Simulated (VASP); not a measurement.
The system is ScGa3.

```
Ga Sc
1.0
     4.09500    0.00000    0.00000
     0.00000    4.09500    0.00000
     0.00000    0.00000    4.09500
Ga Sc
3 1
Direct
  0.50000 0.50000 0.00000
  0.50000 0.00000 0.50000
  0.00000 0.50000 0.50000
  0.00000 0.00000 0.00000
```

- Program: VASP 6.6.1
- Task: relaxation of cell and atoms
- Functional: PBEsol
- Dispersion: D3(BJ)
- Potentials or basis: VASP PAW PBE potentials, release 64 (Ga_d, Sc_sv)
- Cutoff: 600 eV
- k mesh: 7 × 7 × 7
- Occupations: fermi-dirac, width 0.05 eV
- Spin: no spin polarisation

At the start: pressure -6.2 GPa; volume 17.17 Å³/atom.

Task: How do energy, volume and symmetry change on relaxing?

Result: Over 3 steps the energy falls by 28.7 meV/atom and the volume is 15.81 Å³/atom (-7.9 %); space group Pm-3m (No. 221, to 0.05 Å).

Step by step:
```
step  energy change (eV)  largest force (eV/Å)  pressure (GPa)  volume (Å³)
   1              0.0000                0.0000           -6.18        68.67
   2             -0.1108                0.0000            1.49        62.30
   3             -0.1150                0.0000           -0.08        63.23
```

Final structure:
```yaml
crystal:
  lattice:
    - [3.98393, 0.00000, 0.00000]
    - [0.00000, 3.98393, 0.00000]
    - [0.00000, 0.00000, 3.98393]
  atoms:
    - { symbol: Ga, position: [0.50000, 0.50000, 0.00000] }
    - { symbol: Ga, position: [0.50000, 0.00000, 0.50000] }
    - { symbol: Ga, position: [0.00000, 0.50000, 0.50000] }
    - { symbol: Sc, position: [0.00000, 0.00000, 0.00000] }
```

Caveat: the PAW data sets were made with another functional, which shifts forces and pressure a little; pairwise dispersion overbinds metals, which lowers pressure and volume.

Time and hardware: the PBEsol+D3(BJ) cell relaxation behind this (4 atoms in its input) needed 2.2 min of wall time on one MPI rank of Intel Xeon Platinum 8488C (Sapphire Rapids). Command: `mpirun -np 1 vasp_std > vasp.out`. The host was shared with other jobs.
